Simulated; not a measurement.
## TiSi under changes of volume

One of the cells (14.630 Å³/atom); the others are scaled copies at fixed shape and fractional positions:

```
Ti Si
1.0
     1.81618   -2.11762    0.00000
     1.81618    2.11762    0.00000
     0.00000    0.00000    3.80393
Ti Si
1 1
Direct
  0.50000 0.50000 0.00000
  0.00000 0.00000 0.50000
```

The cell comes from a database or a generator and needn't be the stable form of this composition.

* Program: an electronic-structure code
* Functional: PBE
* Potentials or basis: PseudoDojo stringent (PBE files)
* Cutoff: 1143 eV
* Density cutoff: 4572 eV
* k mesh: 10 × 10 × 7
* Occupations: fermi-dirac, width 0.05 eV
* Spin: no spin polarisation

```tsv
volume (Å³/atom)	energy over the lowest point (meV/atom)	pressure (GPa)
13.752	25.21	9.6
14.045	10.88	6.1
14.337	2.65	2.9
14.630	0.00	0.0
14.922	2.38	-2.6
15.215	?	?
15.508	20.36	-7.1
```

Problem. What does the run at 15.215 Å³/atom give?

Solution. Energy over the lowest point 9.32 meV/atom; pressure -4.9 GPa.

Worked out: A Birch-Murnaghan fit of order 3 (a polynomial in V^(-2/3)) to the other rows has its minimum at 14.63 Å³/atom with B0 = V·E''(V) = 137 GPa and B' = 4.0 at fixed shape and positions, which overstates the stiffness. It gives 9.30 meV/atom at 15.215 Å³/atom, against the run's 9.32, and -dE/dV = -5.0 GPa, against -4.9.

Energies are extrapolated to zero smearing.

Time and hardware: 7 timed runs behind this (PBE single point; inputs of 2 atoms) took 4.9 to 6.7 s of wall time each (median 5.2 s), on 2 threads of Arm Neoverse V1. Launch command: `dft run input.yaml --threads 2 --pin off --max-ram 5632MiB --backend cpu --events-out ev --progress --plain --runs-dir out`. The hosts were shared, so the times are rough. The program was a development build.
